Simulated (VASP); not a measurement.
Crystal: MnRh.

```
Rh Mn
1.0
     2.77893    0.00000    0.00000
     0.00000    2.77893    0.00000
     0.00000    0.00000    3.56000
Rh Mn
1 1
Direct
  0.50000 0.50000 0.50000
  0.00000 0.00000 0.00000
```

* Program: VASP 6.6.1
* Task: single point
* Functional: PBE
* Potentials or basis: VASP PAW PBE potentials, release 64 (Rh_pv, Mn_pv)
* Cutoff: 520 eV
* k mesh: 10 × 10 × 8
* Occupations: fermi-dirac, width 0.05 eV
* Spin: collinear spin, ferromagnetic start
* Starting moments: [0.6, 4.0] μB

On this cell: pressure 0.3 GPa; largest force under 0.003 eV/Å; net moment 3.35 μB per cell; site moments Rh +0.04; Mn +3.22 μB; band gap on the k mesh none (metal or under the smearing width).

The same run follows on a disturbed copy (atoms moved at random, drawn with an rms of 0.05 Å):

```
Rh Mn
1.0
     2.77893    0.00000    0.00000
     0.00000    2.77893    0.00000
     0.00000    0.00000    3.56000
Rh Mn
1 1
Direct
  0.49701 0.51229 0.50088
  0.98993 0.00367 0.00059
```

Task: What changes?

Result: The energy (extrapolated to zero smearing) moves by +1.1 meV/atom; pressure 0.3 GPa; largest force 0.138 eV/Å; net moment 3.35 μB per cell; site moments Rh +0.04; Mn +3.22 μB; band gap on the k mesh none (metal or under the smearing width).

Forces in eV/Å, atoms in the order of the input:
```
Rh  -0.087 -0.106 -0.007
Mn   0.087  0.106  0.007
```

Stress tensor (GPa, compression positive):
```
 2.52  0.02  0.00
 0.02  2.52  0.00
 0.00  0.00 -4.01
```

Of two timed runs behind this (PBE single point; inputs of 2 atoms), the shorter took 98 s of wall time and the longer 5.7 min, on one MPI rank of Intel Xeon Platinum 8488C (Sapphire Rapids). Launch command: `mpirun -np 1 vasp_std > vasp.out`. The hosts were shared with other jobs.
